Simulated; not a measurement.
Crystal: NiO2.

```
Ni O
1.0
     2.43770   -1.40705    0.00000
     2.43770    1.40705    0.00000
    -1.60732    0.00000    4.52531
Ni O
1 2
Direct
  0.00000 0.00000 0.00000
  0.26200 0.26200 0.76900
  0.73800 0.73800 0.23100
```

Base run:

- Program: an electronic-structure code
- Functional: PBEsol
- Potentials or basis: built-in PAW
- Cutoff: 420 eV (not typed: the program's choice for these potentials)
- k mesh: 11 × 11 × 6
- Occupations: fermi-dirac, width 0.05 eV
- Spin: collinear spin, ferromagnetic start
- Starting moments: [1.0, 0.0, 0.0] μB

Its results: band gap on the k mesh 0.67 eV, indirect (least direct gap 0.82 eV); pressure -17.4 GPa; net moment 0.00 μB per cell; largest force 2.117 eV/Å.

Problem. After a change of settings the same cell gave: band gap on the k mesh 0.60 eV, indirect (least direct gap 0.76 eV); pressure -23.9 GPa; net moment 0.00 μB per cell; largest force 2.441 eV/Å. Which change was it?
A. functional from PBEsol to PBE
B. functional from PBEsol to r2SCAN; cutoff from 420 eV (not typed: the program's choice for these potentials) to 500 eV (not typed: the program's choice for these potentials)
C. functional from PBEsol to LDA

Solution. C.

LDA binds more tightly than PBEsol, so the same cell stands under less pressure.

Caveats: the PAW data sets come from PBE, with cores solved anew for the run's functional, which leaves a small shift of forces and pressure; forces of over 1 eV/Å show positions far from the minimum, so gaps and moduli don't describe the material at rest; the starting moments weren't kept.

Wall times with 3 atoms in the input: PBE band structure, 20 s; LDA band structure, 22 s; PBEsol band structure, 28 s; r2SCAN band structure, 52 s. They ran on one thread of Intel Xeon at 2.3 GHz. Launch command: `dft run input.yaml --threads 1 --pin off --max-ram 3584MiB --backend cpu --events-out ev --progress --plain --runs-dir out`. This isn't a like-for-like benchmark. The hosts were shared, so the times are rough. The program was a development build.
